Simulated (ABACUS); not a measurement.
# AlAs (F-43m) in ABACUS: single point with SCAN

Aim: the single point of AlAs with SCAN.

Program: ABACUS 3.10.1. These are calculated values, not measurements. Logs are shortened: lines on timing, memory, paths and dates and some standing lists are left out, and cuts for length are marked.

## (1) Starting point

Symmetry: F-43m, No. 216, cubic system. The conventional cell has a = 5.661 Å, b = 5.661 Å, c = 5.661 Å, α = 90.00°, β = 90.00°, γ = 90.00°. As (site symmetry -43m) has 4 Al at 2.45 Å as nearest neighbours. Al (site symmetry -43m) has 4 As at 2.45 Å as nearest neighbours.

## (2) Single point, SCAN

Contents of run_abacus.py:

```python
"""ABACUS run from a structure file: ASE reads it, the script writes STRU, KPT and INPUT."""
import re
import subprocess
from ase.io import read
from ase.units import Bohr

atoms = read("AlAs.xyz")
atoms = atoms[(-atoms.numbers).argsort(kind="stable")]  # ABACUS lists atoms element by element
pseudo = {'As': 'As_ONCV_PBE-1.2.upf', 'Al': 'Al_ONCV_PBE-1.2.upf'}
orbital = {}
magmoms = None
kmesh = [5, 5, 5]
params = {
    'suffix': 'AlAs',
    'calculation': 'scf',
    'basis_type': 'pw',
    'pseudo_dir': './',
    'symmetry': 1,
    'dft_functional': 'scan',
    'ecutwfc': 97,
    'pseudo_rcut': 10,
    'nspin': 1,
    'nbands': 18,
    'ks_solver': 'dav',
    'smearing_method': 'fd',
    'smearing_sigma': 0.00367493,
    'scf_thr': 1e-08,
    'scf_nmax': 100,
    'mixing_type': 'broyden',
    'mixing_beta': 0.7,
    'cal_force': 1,
    'cal_stress': 1,
    'mixing_tau': 1,
    'out_chg': 1,
    'kpar': 4,
}

symbols = atoms.get_chemical_symbols()
elements = list(dict.fromkeys(symbols))
lines = ["ATOMIC_SPECIES"] + [f"{e} {atoms.get_masses()[symbols.index(e)]:.4f} {pseudo[e]}" for e in elements]
if orbital:
    lines += ["", "NUMERICAL_ORBITAL"] + [orbital[e] for e in elements]
lines += ["", "LATTICE_CONSTANT", f"{1 / Bohr:.10f}", "", "LATTICE_VECTORS"]
lines += [" ".join(f"{x:.10f}" for x in v) for v in atoms.cell]
lines += ["", "ATOMIC_POSITIONS", "Direct"]
for e in elements:
    lines += ["", e, "0.0", str(symbols.count(e))]
    for i, p in enumerate(atoms.get_scaled_positions(wrap=False)):
        if symbols[i] == e:
            mag = "" if magmoms is None else " mag " + " ".join(str(x) for x in (magmoms[i] if isinstance(magmoms[i], list) else [magmoms[i]]))
            lines.append(" ".join(f"{x:.10f}" for x in p) + " 1 1 1" + mag)
open("STRU", "w").write("\n".join(lines) + "\n")
open("KPT", "w").write("K_POINTS\n0\nGamma\n%d %d %d 0 0 0\n" % tuple(kmesh))
open("INPUT", "w").write("INPUT_PARAMETERS\n" + "".join(f"{k:<20s}{v}\n" for k, v in params.items()))

done = subprocess.run(['mpirun', '-np', '4', 'abacus'])
if done.returncode:
    raise SystemExit(done.returncode)
log = open("OUT.AlAs/running_scf.log").read()
print("final energy (eV):", re.findall(r"FINAL_ETOT_IS (\S+)", log))
```

Contents of AlAs.xyz:

```xyz
2
Lattice="0.0000000000 2.8304000000 2.8304000000 2.8304000000 0.0000000000 2.8304000000 2.8304000000 2.8304000000 0.0000000000" Properties=species:S:1:pos:R:3 pbc="T T T"
As     4.2456000000      4.2456000000      4.2456000000
Al     0.0000000000      0.0000000000      0.0000000000
```

Potentials or basis: SG15 ONCV 1.2 PBE, plane waves.

Started as:

```
OMP_NUM_THREADS=1 python run_abacus.py > log
```

running log:

```text
ABACUS v3.10.1

               Atomic-orbital Based Ab-initio Computation at UStc

 ------------------------------------------------------------------------------------

 READING GENERAL INFORMATION
                           global_out_dir = OUT.AlAs/
                           global_in_card = INPUT
                               pseudo_dir = ./
                              orbital_dir =
                                    DSIZE = 4
                                    GSIZE = 1

 READING UNITCELL INFORMATION
                                    ntype = 2
                  lattice constant (Bohr) = 1.88973
              lattice constant (Angstrom) = 1

 READING ATOM TYPE 1
                               atom label = As
                      L=0, number of zeta = 1
                      L=1, number of zeta = 1
                      L=2, number of zeta = 1
             number of atom for this type = 1

 READING ATOM TYPE 2
                               atom label = Al
                      L=0, number of zeta = 1
                      L=1, number of zeta = 1
                      L=2, number of zeta = 1
             number of atom for this type = 1

                        TOTAL ATOM NUMBER = 2
DIRECT COORDINATES
    atom                   x                   y                   z     mag                  vx                  vy                  vz
taud_As1            0.7500000000        0.7500000000        0.7500000000  0.0000        0.0000000000        0.0000000000        0.0000000000
taud_Al1            0.0000000000        0.0000000000        0.0000000000  0.0000        0.0000000000        0.0000000000        0.0000000000

                          Volume (Bohr^3) = 306.034
                             Volume (A^3) = 45.3495

 Lattice vectors: (Cartesian coordinate: in unit of a_0)
                   +0             +2.8304             +2.8304
              +2.8304                  +0             +2.8304
              +2.8304             +2.8304                  +0
 Reciprocal vectors: (Cartesian coordinate: in unit of 2 pi/a_0)
            -0.176653           +0.176653           +0.176653
            +0.176653           -0.176653           +0.176653
            +0.176653           +0.176653           -0.176653
 The esolver type has been set to : ksdft_pw

                PAO radial cut off (Bohr) = 10

 Read in pseudopotential file is As_ONCV_PBE-1.2.upf
                     pseudopotential type = NC
          exchange-correlation functional = PBE
                 nonlocal core correction = 0
                        valence electrons = 5
                                     lmax = 2
                           number of zeta = 0
                     number of projectors = 6
                           L of projector = 0
                           L of projector = 0
                           L of projector = 1
                           L of projector = 1
                           L of projector = 2
                           L of projector = 2
 XC functional updated to : scan
          exchange-correlation functional = SCAN
                PAO radial cut off (Bohr) = 10

[... 153 lines left out ...]
     PROC   COLUMNS(POT)             PW
        1            421           5601
 --------------- sum -------------------
        1            421           5601

 SETUP NONLOCAL PSEUDOPOTENTIALS IN PLANE WAVE BASIS
 As non-local projectors:
 projector 1 L=0
 projector 2 L=0
 projector 3 L=1
 projector 4 L=1
 projector 5 L=2
 projector 6 L=2
 Al non-local projectors:
 projector 1 L=0
 projector 2 L=0
 projector 3 L=1
 projector 4 L=1
      TOTAL NUMBER OF NONLOCAL PROJECTORS = 26

 Init Non-Local PseudoPotential table :
 Init Non-Local-Pseudopotential done.

                                     npwx = 4957

 -------------------------------------------
 SELF-CONSISTENT
 -------------------------------------------
                                 init_chg = atomic

 PW ALGORITHM --------------- ION=   1  ELEC=   1--------------------------------

 Notice: Threshold on eigenvalues was too large.
 hsover_error=0.16 > DRHO=0.0840019
 Origin diag ethr = 0.01
 New diag ethr = 0.000525012

 Density error is 0.0839035226876
                          Error Threshold = 0.000525011818518
----------------------------------------------------------
     Energy           Rydberg                 eV
----------------------------------------------------------
 E_KohnSham     -151.1654386431      -2056.7113062152
 E_Harris       -152.4026668935      -2073.5446601480
 E_Fermi        0.4769190621         6.4888167300
----------------------------------------------------------
[... 63 lines left out ...]
 Density error is 3.16572271597e-09
                          Error Threshold = 1.90892047079e-10
----------------------------------------------------------
     Energy           Rydberg                 eV
----------------------------------------------------------
 E_KohnSham     -151.2059433028      -2057.2624003825
 E_KS(sigma->0) -151.2059433027      -2057.2624003821
 E_Harris       -151.2062090014      -2057.2660153973
 E_band         -40.6842946586       -553.5382264674
 E_one_elec     -108.0964615267      -1470.7278104008
 E_Hartree      46.6170214924        634.2571160856
 E_xc           -18.9050386771       -257.2162469189
 E_Ewald        -70.8214645914       -963.5754591476
 E_entropy(-TS) -0.0000000001        -0.0000000008
 E_descf        0.0000000000         0.0000000000
 E_exx          0.0000000000         0.0000000000
 E_Fermi        0.4989301919         6.7882935139
----------------------------------------------------------

 charge density convergence is achieved
 final etot is -2057.2624004 eV
 EFERMI = 6.7882935139 eV

 STATE ENERGY(eV) AND OCCUPATIONS    NSPIN == 1
 1/3 kpoint (Cartesian) = 0.0000 0.0000 0.0000 (4957 pws)
       1       -100.461      0.0160000
       2       -60.1071      0.0160000
       3       -60.1071      0.0160000
       4       -60.1071      0.0160000
       5       -6.58559      0.0160000
       6        5.85808      0.0160000
[... 39 lines left out ...]
       6       0.548727       0.128000
[... 10 lines left out ...]
      17        20.7539        0.00000
      18        21.0382        0.00000

------------------------------------------------------------------------------------------
 TOTAL-FORCE (eV/Angstrom)
------------------------------------------------------------------------------------------
                       As1         0.0000000000         0.0000000000         0.0000000000
                       Al1         0.0000000000         0.0000000000         0.0000000000
------------------------------------------------------------------------------------------

----------------------------------------------------------------
 TOTAL-STRESS (KBAR)
----------------------------------------------------------------
         8.7892291936         0.0000000000        -0.0000000000
         0.0000000000         8.7892291936        -0.0000000000
         0.0000000000         0.0000000000         8.7892291936
----------------------------------------------------------------
 TOTAL-PRESSURE: 8.789229 KBAR

 --------------------------------------------
 !FINAL_ETOT_IS -2057.2624003825039836 eV
 --------------------------------------------
```

INPUT:

```text
INPUT_PARAMETERS
suffix              AlAs
calculation         scf
basis_type          pw
pseudo_dir          ./
symmetry            1
dft_functional      scan
ecutwfc             97
pseudo_rcut         10
nspin               1
nbands              18
ks_solver           dav
smearing_method     fd
smearing_sigma      0.00367493
scf_thr             1e-08
scf_nmax            100
mixing_type         broyden
mixing_beta         0.7
cal_force           1
cal_stress          1
mixing_tau          1
out_chg             1
kpar                4
```

STRU:

```text
ATOMIC_SPECIES
As 74.9216 As_ONCV_PBE-1.2.upf
Al 26.9815 Al_ONCV_PBE-1.2.upf

LATTICE_CONSTANT
1.8897261258

LATTICE_VECTORS
0.0000000000 2.8304000000 2.8304000000
2.8304000000 0.0000000000 2.8304000000
2.8304000000 2.8304000000 0.0000000000

ATOMIC_POSITIONS
Direct

As
0.0
1
0.7500000000 0.7500000000 0.7500000000 1 1 1

Al
0.0
1
0.0000000000 0.0000000000 -0.0000000000 1 1 1
```

Wall time 9.1 s (4 MPI ranks of AMD EPYC 9R45 (Zen 5), shared host); peak memory 0.44 GiB.

Results:

* Free energy: -2057.2624 eV
* Pressure: 0.9 GPa
* Band gap on the k mesh: 1.90 eV, indirect (least direct gap 2.53 eV)

Caveat: the potentials were made for another functional, which shifts forces and pressure; an odd mesh through Γ misses points on the zone boundary, where band edges often lie.
